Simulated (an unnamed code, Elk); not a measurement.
Do two all-electron codes agree on ZrRh?

```
CELL_PARAMETERS angstrom
3.29500 0.00000 0.00000
0.00000 3.29500 0.00000
0.00000 0.00000 3.29500
ATOMIC_POSITIONS crystal
Zr 0.50000 0.50000 0.50000
Rh 0.00000 0.00000 0.00000
```

Atom numbers follow the list: Zr1, Rh2.

The cell is COD entry 1523579, as deposited and not checked against the literature; nothing was relaxed.

Spin polarisation is left out, and whether a magnetic state lies lower isn't shown here.

Levels of theory: DFT, PBE, all-electron LAPW, scalar-relativistic (unnamed code); DFT, PBE, all-electron APW+lo, Dirac cores, scalar-relativistic bands (Elk 11.2.3 with local patches).

For LAPW: a Γ-centred 11×11×11 k mesh, Fermi–Dirac smearing of 0.05 eV, basis error target 1 meV/atom, no spin polarisation. Elk uses a Γ-centred 9×9×9 k mesh, Fermi–Dirac smearing of 0.0272 eV, R·Kmax = 8 on the mean sphere radius, lmax = 10.

Levels are in eV from the Fermi level of each run, named by the unnamed code's filling and matched by band index.

Q: Give the gap or its absence and band levels at some symmetry points as each program finds them.

A: Gap: none: with an odd electron count and no spin polarisation the bands can't all be full, a metal in this set-up (in compounds, spin order or a distortion in a larger cell can open a gap).
```tsv
quantity	unnamed code	Elk	difference
third level below zero at X (0.000, 0.500, 0.000)	-2.378	-2.368	+0.010
highest filled level at X (0.000, 0.500, 0.000)	-1.185	-1.159	+0.026
lowest empty level at X (0.000, 0.500, 0.000)	0.195	0.206	+0.011
third empty level at X (0.000, 0.500, 0.000)	0.804	0.837	+0.033
third level below zero at Γ (0.000, 0.000, 0.000)	-2.286	-2.282	+0.004
lowest empty level at Γ (0.000, 0.000, 0.000)	1.074	1.087	+0.013
third empty level at Γ (0.000, 0.000, 0.000)	4.107	4.158	+0.051
third level below zero at R (0.500, 0.500, 0.500)	-2.136	-2.124	+0.012
highest filled level at R (0.500, 0.500, 0.500)	-0.922	-0.918	+0.004
lowest empty level at R (0.500, 0.500, 0.500)	4.681	4.743	+0.062
```

Q: How closely do the listed levels (all under 8 eV) agree, and where least?

A: On average within 23 meV; the largest difference is 62 meV, for the lowest empty level at R (0.500, 0.500, 0.500). Mesh, smearing or basis can differ between the runs, so the differences give a measure of numerical error and don't rank the programs.

Wall times with 2 atoms in the input: unnamed code, 31 s on one thread (processor not recorded). The unnamed code was a development build.
